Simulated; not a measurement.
Run record: CoS

The cell (4 atoms) is CoS as a measured crystal structure (space group P6_3/mmc). Source: COD entry 9008884, which need not be the ambient phase.

Method: DFT, PBE, PAW, plane waves, scalar-relativistic.

Input:

```yaml
crystal:
  lattice:
    - [3.36700107, 0.0, 0.0]
    - [-1.68350053, 2.91590846, 0.0]
    - [0.0, 0.0, 5.16]
  atoms:
    - { symbol: Co, position: [0.0, 0.0, 0.0] }
    - { symbol: Co, position: [0.0, 0.0, 0.5] }
    - { symbol: S, position: [0.33333333, 0.66666667, 0.25] }
    - { symbol: S, position: [0.66666667, 0.33333333, 0.75] }
hamiltonian:
  xc: pbe
  pseudopotentials: { kind: paw }
basis:
  ecutwfc: 420
kpoints:
  mp_grid: { grid: [7, 7, 4] }
scf:
  occupations: { method: gaussian, width: 0.1 }
  lower_state_search: "off"
output:
  forces: true
  stress: true
```

What the program printed (shortened):

```
Pseudopotentials: kind: paw
Pseudopotential: Co, paw, valence charge 17, recommended cutoff 420 eV (normal), Co.paw
Pseudopotential: S, paw, valence charge 6, recommended cutoff 420 eV (normal), S.paw
Functional definition: PBE
Crystal: 4 atoms, lattice volume = 50.660 Å³
Basis set: ecut = 420 eV, 977 PW (Γ), exchange–correlation on 48×48×72 points (8 copies of the dense FFT grid, shifted against one another)
Bands: 27, of which v1, the nominal top of the filled ones, is band 23 counted from 1 (22 counted from 0)
Symmetry: 24 space group operations
Space group: P63/mmc (ITA 194), of the structure as read, at distance tolerance 3.7e-5 Å
k-points: 24 of 196
Non-local potential: Co, projectors of the file, l = 0: 3, l = 1: 2, l = 2: 3, l = 3: 1
Non-local potential: S, projectors of the file, l = 0: 2, l = 1: 2, l = 2: 2
Initial density: superposition of atomic densities (neutral atoms: chi_scale 0, normalization atom), corrected by the library's trained network
Initial wavefunctions: pseudopotential atomic-orbital guess
Functional: x = pbe(κ = 0.804, μ = 0.2195149727645171), c = pbe(β = 0.06672455060314922)
SCF iter   1: F=—  HF=-12057.533043 eV  |F-HF|=—  |Δ(HF+E_count)|=         —  Δρ=6.04e-3  dr2=6.75e-3  ethr=1.77e-3  ⟨swp⟩=5.0  Hψ=2638  notcnv=0
preconditioner: auto → Kerker (q_TF=auto, 2.685 Å⁻¹)  [metal: Δε(μ)=0.052 eV  Ē_g=6.624 eV  σ=0.100 eV  W_gap=0.28  n_scr=22 (ndim 8)  ℏωp=28.6 eV  f_vac=0.000  D(μ)=3.61/eV (n_scr^D=34)]
SCF iter   2: F=—  HF=-12057.532179 eV  |F-HF|=—  |Δ(HF+E_count)|=   8.64e-4  Δρ=2.31e-3  dr2=1.47e-3  ethr=1.47e-5  ⟨swp⟩=2.1  Hψ=994  notcnv=0
SCF iter   3: F=—  HF=-12057.532443 eV  |F-HF|=—  |Δ(HF+E_count)|=   2.64e-4  Δρ=6.99e-4  dr2=1.68e-4  ethr=3.19e-6  ⟨swp⟩=1.0  Hψ=646  notcnv=0
SCF iter   4: F=—  HF=-12057.532463 eV  |F-HF|=—  |Δ(HF+E_count)|=   2.03e-5  Δρ=1.05e-4  dr2=4.12e-6  ethr=3.64e-7  ⟨swp⟩=2.4  Hψ=982  notcnv=0
SCF iter   5: F=—  HF=-12057.532492 eV  |F-HF|=—  |Δ(HF+E_count)|=   2.86e-5  Δρ=1.03e-4  dr2=3.21e-6  ethr=8.95e-9  ⟨swp⟩=2.0  Hψ=1200  notcnv=0
SCF iter   6: F=-12057.532491 eV  HF=-12057.532491 eV  |F-HF|=2.62e-8  |Δ(HF+E_count)|=   4.48e-7  Δρ=1.96e-5  dr2=8.82e-8  ethr=2.17e-10  ⟨swp⟩=3.9  Hψ=2716  notcnv=0
SCF 1 converged in 6 iterations: F = -12057.532491 eV  dr2 = 8.82e-8
  greatest PAW one-centre occupation: 1.001 electrons in one spin orbital (limit 2), on the Co atom at site 1 (counted from 0), in its partial waves of l = 1
SCF converged after 6 iterations
Free energy (F): -12057.532491 eV
Harris-Foulkes:  -12057.532491 eV  (|F-HF|=2.62e-8)
Internal energy: -12057.513788 eV  (E = F + TS)
E sigma→0 (E₀):  -12057.523139 eV
Entropy (-TS):   -0.018704 eV (-4.676 meV/atom)
Fermi energy:    14.450521 eV
--- Per-component energies (eV) ---
  E_band       = -552.592433
  E_kinetic    = 1124.995229
  E_local      = -7335.214225  (includes V_loc(G=0)·N_el)
  E_nonlocal   = 977.262172
  E_hartree    = 3132.395474
  E_xc         = -512.377521
  E_vxc        = -585.867859  (∫ρ·V_xc dr)
  E_paw        = -4237.634402  (= ΣΔE_a)
  E_vpaw       = -998.576596  (= ΣTr[D̂ρ^β])
  E_aug_tail   = 0.000127  (compensation charges beyond the density's cutoff)
  E_ewald      = -5206.940640
  E_smearing   = -0.018704  (= −TS)
  E_closure    = -0.000000  (closes the sum)
  Σ components = -12057.532491   (vs F -12057.532491, Δ=0.00e0)
--- Forces (eV/Å), atoms counted from 1 ---
  atom   1  Co     0.00000000    -0.00000000     0.00000000
  atom   2  Co     0.00000000     0.00000000     0.00000000
  atom   3  S      0.00000000     0.00000000     0.00000000
  atom   4  S     -0.00000000    -0.00000000     0.00000000
  max |Σ_I F_I| component: 4.63e-18 eV/Å
--- Stress (GPa, compression-positive) ---
       -2.522170      -0.000000       0.000000
       -0.000000      -2.522170       0.000000
        0.000000       0.000000      -2.851793
  P = ⅓ Tr σ = -2.6320 GPa (-26.320 kbar)
```

The run took 3.8 s on 2 threads of x86-64 server CPU, with other jobs on the host, peak memory 0.35 GiB.
